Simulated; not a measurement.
Choice of functional: TiRh

```xyz
2
Lattice="2.9880 0.0000 0.0000 0.0000 2.9880 0.0000 0.0000 0.0000 3.3500" Properties=species:S:1:pos:R:3 pbc="T T T"
Ti    1.4940    1.4940    1.6750
Rh    0.0000    0.0000    0.0000
```

Atoms are numbered in the order listed.

The cell is COD entry 1523124, as deposited and not checked against the literature; nothing was relaxed.

Spin polarisation is left out, and whether a magnetic state lies lower isn't shown here.

One fixed cell is solved with several functionals by frozen-core PAW, scalar-relativistically. A positive pressure means that the functional wants a larger cell.

The PAW files were made with PBE; their cores are remade for each functional.

Sampling and basis: a Γ-centred 11×11×10 k mesh, Fermi–Dirac smearing of 0.05 eV, cutoff 420 eV, no spin polarisation.

Cutoffs: PBE 420 eV, LDA 420 eV, PBEsol 420 eV, r²SCAN 500 eV.

Order the settings by the pressure that they give at this fixed cell, lowest first.
A. PBEsol
B. PBE
C. LDA
D. r²SCAN

C (-11.94 GPa), A (-6.72 GPa), D (-3.07 GPa), B (0.55 GPa).

| setting | P (GPa) | lowest level at Γ above −25 eV, from the valence-band top or, without a gap, the Fermi level (eV) |
| --- | --- | --- |
| PBE | 0.55 | -7.42 |
| LDA | -11.94 | -7.41 |
| PBEsol | -6.72 | -7.46 |
| r²SCAN | -3.07 | -7.88 |

Timing: 4 timed runs behind this (inputs of 2 atoms) took 6.2 to 14 s of wall time each, on one thread of Arm Neoverse V1 (where recorded). Launch command of the longest: `dft run input.yaml --threads 1 --pin off --max-ram 2048MiB --backend cpu --events-out ev --progress --plain --runs-dir out`. Some hosts were shared, so the times are rough. The program was a development build.
